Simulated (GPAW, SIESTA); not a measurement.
This is a calculation of SiRh3 for GPAW 26.7.0 (ASE script). Atoms were shifted at random by some hundredths of an Å from the given cell, which wasn't relaxed again for these runs. The cell comes from a database or a generator and needn't be the stable form of this composition.

run.py

```python
from ase.dft.bandgap import bandgap
from ase.io import read, write
from ase.units import GPa
from gpaw import GPAW, PW

atoms = read('SiRh3.xyz')

calc = GPAW(mode=PW(600),
            xc='PBE',
            kpts={'size': (10, 10, 10), 'gamma': True},
            occupations={'name': 'fermi-dirac', 'width': 0.05},
            nbands=44,
            convergence={'density': 1e-05, 'energy': 1e-05},
            maxiter=150,
            txt='gpaw.txt')
atoms.calc = calc
energy = atoms.get_potential_energy()
forces = atoms.get_forces()
stress = atoms.get_stress()
calc.write('gs.gpw')
write('result.traj', atoms)
print(f'Energy: {energy:.6f} eV')
print('Forces (eV/A):')
print(forces.round(4))
print('Stress (GPa):', (stress / GPa).round(3))
print('Fermi level:', round(calc.get_fermi_level(), 4), 'eV')
print(f'Gap: {bandgap(calc)[0]:.4f} eV, direct: {bandgap(calc, direct=True)[0]:.4f} eV')
```

SiRh3.xyz

```xyz
4
Lattice="-1.9335680000 1.9335680000 3.6693440000 1.9335680000 -1.9335680000 3.6693440000 1.9335680000 1.9335680000 -3.6693440000" Properties=species:S:1:pos:R:3 pbc="T T T"
Rh    -0.0062009526      0.0173189686      3.6038792337
Rh     1.9724404511     -0.0153293271      1.8142998021
Rh    -0.0184017667      1.9270460751      1.8408768607
Si     0.0100352179     -0.0064813199      0.0039849076
```

Potentials or basis: GPAW PAW data sets (gpaw-data 1.2.1), pw.

Launch:

```console
$ OMP_NUM_THREADS=1 python run.py
```

Question: Translate it to SIESTA 5.4.2. Potentials or basis there: files PseudoDojo sr-pbe-0.4.1-standard, DZP (energy shift 0.003 Ry; two zetas on semicore shells).

Answer: As run (cutoffs and basis follow the program's own potentials, and thresholds, step limits or extra output files can differ):

Contents of SiRh3.fdf:

```
SystemName                      SiRh3
SystemLabel                     SiRh3
NumberOfSpecies                 2
NumberOfAtoms                   4
%block ChemicalSpeciesLabel
  1  45 Rh
  2  14 Si
%endblock ChemicalSpeciesLabel

LatticeConstant                 1.0 Ang
%block LatticeVectors
    -1.9335680000     1.9335680000     3.6693440000
     1.9335680000    -1.9335680000     3.6693440000
     1.9335680000     1.9335680000    -3.6693440000
%endblock LatticeVectors
AtomicCoordinatesFormat         Fractional
%block AtomicCoordinatesAndAtomicSpecies
     0.4955580000     0.4894760000     0.0028750000  1  Rh
     0.2432600000     0.7572760000     0.5060880000  1  Rh
     0.7491590000     0.2460870000     0.4935550000  1  Rh
    -0.0011330000     0.0031380000     0.0009190000  2  Si
%endblock AtomicCoordinatesAndAtomicSpecies

%block kgrid.MonkhorstPack
   10   0   0  0.0
    0  10   0  0.0
    0   0  10  0.0
%endblock kgrid.MonkhorstPack
XC.Functional                   GGA
XC.Authors                      PBE
PAO.BasisSize                   DZP
PAO.EnergyShift                 0.003 Ry
Mesh.Cutoff                     800 Ry
OccupationFunction              FD
ElectronicTemperature           0.05 eV
MaxSCFIterations                120
SCF.MustConverge                false
SCF.Mixer.Method                Pulay
SCF.Mixer.Weight                0.25
SCF.Mixer.History               8
SCF.DM.Tolerance                5.0e-05
SCF.H.Tolerance                 1.0e-03 eV
WriteForces                     true
Charge.Mulliken                 end
%block PAO.Basis
  Rh 5
  n=4 0 2
    2.902 0.000
  n=5 0 2
    8.446 0.000
  n=4 1 2
    3.313 0.000
  n=5 1 1
    8.446
  n=4 2 2
    5.624 0.000
%endblock PAO.Basis
```

Potentials or basis: PseudoDojo 0.4 standard (PBE files), converted to PSML, two zetas on semicore shells, DZP (energy shift 0.003 Ry; two zetas on semicore shells).

Launch:

```console
$ siesta SiRh3.fdf > SiRh3.out 2>&1
```

Both were run:

|  | GPAW | SIESTA |
| --- | --- | --- |
| Pressure | 0.5 GPa | 1.5 GPa |
| Largest force | 0.966 eV/Å | 1.094 eV/Å |

The potentials hold 49 and 55 valence electrons a cell.

Pressure is positive in compression.

Wall-clock times with 4 atoms in the input: PBE single point in GPAW, 27 min, on one thread of Arm Neoverse V1. The hosts were shared with other jobs, which can slow a run.
